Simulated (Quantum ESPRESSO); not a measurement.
# Ge: equation of state with B86bPBE

Ge:

```
CELL_PARAMETERS angstrom
0.00000 2.82891 2.82891
2.82891 0.00000 2.82891
2.82891 2.82891 0.00000
ATOMIC_POSITIONS crystal
Ge 0.75000 0.75000 0.75000
Ge 0.50000 0.50000 0.50000
```

- Program: Quantum ESPRESSO 7.5
- Task: equation of state
- Functional: B86bPBE
- Potentials or basis: PseudoDojo 0.4.1 SR PBE standard
- Cutoff: 1061 eV
- Density cutoff: 4245 eV
- k mesh: 8 × 8 × 8
- Occupations: fermi-dirac, width 0.05 eV
- Spin: no spin polarisation

| Item | Value |
| --- | --- |
| Equilibrium volume | 24.13 Å³/atom (rough: see the caveat) |
| Bulk modulus | 57 GPa (rough) |

Energy against volume, from the lowest point:
```tsv
volume (Å³/atom)	energy (meV/atom)
21.281	75.75
21.733	51.38
22.186	32.47
22.639	18.36
23.092	8.47
23.545	2.48
23.997	0.00
```

All runs of the series together: 3.1 min on 1 thread of AMD EPYC 7B13 (Zen 3), on a shared host.

Caveat: the potentials were made for another functional, which shifts forces and pressure; the minimum lies near or beyond the end of the volumes run.
